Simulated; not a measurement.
Single points with r2SCAN, PAW, spin-restricted, at the geometries given.

Task: Rank them by pressure, from most stretched to most compressed.
A.
LaGa3Cu (500 eV, 8×8×8 mesh on the cell that ran, as a rule the primitive one, fermi-dirac 0.1 eV)
Space group I4mm (No. 107). a = 4.348 Å, b = 4.348 Å, c = 10.604 Å, α = 90.00°, β = 90.00°, γ = 90.00°
```
atom  site  symmetry       x       y       z
  La    2a       4mm  0.5000  0.5000  0.3664
  Cu    2a       4mm  0.0000  0.0000  0.4796
  Ga    4b      2mm.  0.0000  0.5000  0.1173
  Ga    2a       4mm  0.0000  0.0000  0.2485
```
B.
NaZn4As3 (500 eV, 5×5×2 mesh on the cell that ran, as a rule the primitive one, fermi-dirac 0.1 eV)
```
Na Zn As
1.0
     2.04660    3.71037   -0.04934
    -2.09427    3.73790   -0.08095
     0.09893   -2.68037   11.68392
Na Zn As
1 4 3
Cartesian
  0.0231 2.4058 5.7682
  0.0207 -0.0291 3.2462
  0.0673 4.8331 8.3438
  0.0622 -0.1776 10.4740
  0.0130 4.9218 1.0488
  0.0792 -0.1821 7.8809
  -0.0299 4.9303 3.6530
  -0.0200 7.3732 -0.0848
```
C.
ScCd3 (500 eV, 4×4×4 mesh on the cell that ran, as a rule the primitive one, fermi-dirac 0.1444 eV)
```
CELL_PARAMETERS angstrom
3.15028 5.37071 0.13310
-3.18454 5.39049 0.05843
0.05724 0.08478 4.63573
ATOMIC_POSITIONS crystal
Sc 0.32545 0.32766 0.23303
Sc 0.66114 0.67650 0.72499
Cd 0.82675 0.85018 0.26155
Cd 0.18252 0.65170 0.75015
Cd 0.33853 0.82066 0.26303
Cd 0.16501 0.16451 0.71949
Cd 0.84493 0.32081 0.23915
Cd 0.65460 0.16177 0.74955
```

Result: B (-4.8 GPa), A (-3.5 GPa), C (6.8 GPa).

Origins: LaGa3Cu, a database entry at a rescaled volume; NaZn4As3, a known structure type with other elements, at an estimated volume; ScCd3, a known structure type with other elements, at an estimated volume. Caveats for one or more cells: the k mesh is coarse if the cell is a metal.

Run times: 3 timed runs behind this (inputs of 5 to 8 atoms) took 2.2 to 2.6 min of wall time each, on one thread (processor not recorded). The program was a development build.
